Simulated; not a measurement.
# TiH2: clamped-ion strain scan

All numbers below come from DFT PBEsol, scalar-relativistic, plane waves, PAW. The runs took a 420 eV cutoff, a Γ-centred 18×18×18 mesh and Gaussian smearing (0.15 eV). No spin polarisation. Energies are free energies at this smearing, counted from the undisturbed cell; pressure is positive in compression.

The undisturbed cell (as given, not relaxed at this level; it stands at -5.3 GPa, and it needn't be the usual structure):

```
CELL_PARAMETERS angstrom
0.00000 2.21580 2.21580
2.21580 0.00000 2.21580
2.21580 2.21580 0.00000
ATOMIC_POSITIONS crystal
Ti 0.00000 0.00000 0.00000
H 0.25000 0.25000 0.25000
H 0.75000 0.75000 0.75000
```

The cell is strained by ε times the Voigt pattern (0, 0, 1, 0, 0, 0) (xx, yy, zz, yz, xz, xy; engineering shear) with fractional coordinates fixed. The cell is metallic on the mesh throughout.

```tsv
ε	ΔE (meV/atom)	stress summed along the pattern (GPa, tension positive)	pressure (GPa)
-0.1000	8.6	-11.10	10.7
-0.0500	-4.8	-1.38	1.9
0.0000	0.0	5.29	-5.3
0.0250	7.7	8.36	-8.4
0.0750	34.0	14.98	-13.7
```

Run times: 5 of the runs behind this (PBEsol single point; inputs of 3 atoms) took 4.5 to 11 s of wall time each (median 11 s), on one thread (processor not recorded). The program was a development build.
